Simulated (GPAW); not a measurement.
The system is MgBr2.

```xyz
3
Lattice="3.8100 0.0000 0.0000 -1.9050 3.2996 0.0000 0.0000 0.0000 6.2600" Properties=species:S:1:pos:R:3 pbc="T T T"
Br    1.9050    1.0999    4.6950
Br    0.0000    2.1997    1.5650
Mg    0.0000    0.0000    0.0000
```

Base run:

* Program: GPAW 26.7.0
* Functional: r2SCAN
* Potentials or basis: GPAW PAW data sets (gpaw-data 1.2.1)
* Cutoff: 800 eV
* Basis: pw
* k mesh: 7 × 7 × 4
* Occupations: fermi-dirac, width 0.05 eV
* Spin: no spin polarisation

Its results: band gap on the k mesh 5.12 eV, direct; pressure -0.2 GPa; largest force 0.429 eV/Å.

Question: The run is repeated on the same cell with these changes: functional from r2SCAN to LDA; potentials or basis from GPAW PAW data sets (gpaw-data 1.2.1) to the program's PAW data sets (release 1.2.1) made for this functional. What comes out?

Answer: Band gap on the k mesh 3.94 eV, direct; pressure -2.6 GPa; largest force 0.491 eV/Å.

Caveats: the cell's inner coordinates are idealised or old, which leaves forces on the atoms; the PAW data sets were made with another functional, which shifts forces and pressure a little (some runs).

Not every run made on this cell is shown here.

Wall time of the runs with 3 atoms in the input: LDA band structure, 54 s on one thread of Intel Xeon 6975P-C (Granite Rapids); r2SCAN band structure, 5.8 min on one thread of Arm Neoverse V2. Each time covers all that its run computed. The hosts were shared, so the times are rough.
